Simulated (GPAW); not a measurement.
## SiRu: relaxation of cell and atoms with PBEsol+D4

Crystal: SiRu.

```
Ru Si
1.0
     2.91612    0.00000    0.00000
     0.00000    2.91612    0.00000
     0.00000    0.00000    2.91612
Ru Si
1 1
Direct
  0.00000 0.00000 0.00000
  0.50000 0.50000 0.50000
```

The cell comes from a database or a generator and needn't be the stable form of this composition.

| Item | Value |
| --- | --- |
| Program | GPAW 26.7.0 |
| Task | relaxation of cell and atoms |
| Functional | PBEsol |
| Dispersion | D4 |
| Potentials or basis | PAW data sets generated in the run's folder for this functional |
| Cutoff | 600 eV |
| Basis | pw |
| k mesh | 9 × 9 × 9 |
| Occupations | fermi-dirac, width 0.05 eV |
| Spin | no spin polarisation |
| Maxiter | 150 |
| Optimizer | BFGS |
| Fmax | 0.02 eV/Å |
| Max steps | 60 |
| Convergence | density=1e-05 forces=0.0001 |

```
Relaxed volume                         : 12.22 Å³/atom
Relaxed cell                           : a = 2.902 Å, b = 2.902 Å, c = 2.902 Å, α = 90.00°, β = 90.00°, γ = 90.00°
Space group after relaxing (to 0.05 Å) : Pm-3m (No. 221)
Energy gained by relaxing              : 2.0 meV/atom
Ionic steps                            : 3
Pressure after relaxing                : 0.0 GPa
Band gap on the k mesh                 : none (metal or under the smearing width)
Dispersion energy per atom             : -0.322 eV
```

The path:
```csv
step,energy change (eV),largest force (eV/Å),pressure (GPa),volume (Å³)
1,0.0000,0.0000,-3.99,24.80
2,-0.0030,0.0000,-2.18,24.63
3,-0.0040,0.0000,0.04,24.44
```

Final structure:
```
Ru Si
1.0
     2.90213    0.00000    0.00000
     0.00000    2.90213    0.00000
     0.00000    0.00000    2.90213
Ru Si
1 1
Direct
  0.00000 0.00000 0.00000
  0.50000 0.50000 0.50000
```

Levels at points of the mesh, in eV from the Fermi level:
```csv
k point,band 8,band 9,band 10,band 11,band 12,band 13
"(0.00, 0.00, 0.00)",-0.95,-0.95,-0.95,2.64,2.64,2.64
```

Wall time 47 s on 1 thread of Arm Neoverse V1, with other jobs on the host, peak memory 0.2 GiB.

Caveat: the real-space grid changes only in steps as the cell moves; pairwise dispersion overbinds metals, which lowers pressure and volume.
